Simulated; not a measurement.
PbO (Litharge):

```xyz
4
Lattice="3.9900 0.0000 0.0000 0.0000 3.9900 0.0000 0.0000 0.0000 5.0100" Properties=species:S:1:pos:R:3 pbc="T T T"
Pb    1.9950    0.0000    3.8076
Pb    0.0000    1.9950    1.2024
O     1.9950    1.9950    0.0000
O     0.0000    0.0000    0.0000
```

```yaml
Program: an electronic-structure code
Task: relaxation of cell and atoms
Functional: r2SCAN
Potentials_or_basis: built-in PAW
Cutoff: "500 eV (not typed: the program's choice for these potentials)"
k_mesh: 7 × 7 × 6
Occupations: fermi-dirac, width 0.05 eV
Spin: no spin polarisation
```

At the start: volume 19.94 Å³/atom.

Where does the relaxation end?

It ends after 7 steps and the volume is 21.16 Å³/atom (+6.1 %); space group P4/nmm (No. 129, to 0.05 Å).

The path:
```csv
step,energy change (eV),largest force (eV/Å),volume (Å³)
1,0.0000,0.3945,79.76
2,-0.0175,0.0034,81.96
3,-0.0210,0.0330,83.06
4,-0.0238,0.0143,84.50
5,-0.0239,0.0052,84.51
6,-0.0239,0.0010,84.66
7,-0.0250,0.0010,84.66
```

Final structure:
```
CELL_PARAMETERS angstrom
3.98741 0.00000 0.00000
0.00000 3.98741 0.00000
0.00000 0.00000 5.32460
ATOMIC_POSITIONS crystal
Pb 0.50000 0.00000 0.77695
Pb 0.00000 0.50000 0.22305
O 0.50000 0.50000 0.00000
O 0.00000 0.00000 0.00000
```

Caveat: the plane-wave basis is chosen anew once the cell has moved, so the energies of steps on either side of that aren't comparable; the PAW data sets come from PBE, with cores solved anew for the run's functional, which leaves a small shift of forces and pressure.

Timing: the r2SCAN cell relaxation behind this (4 atoms in its input) needed 86 s (wall time) on 2 threads of Arm Neoverse N1, with a peak memory of 0.57 GiB. Command: `dft run input.yaml --threads 2 --pin off --max-ram 5632MiB --backend cpu --events-out ev --progress --plain --runs-dir out`. The host was shared, and the program was a development build.
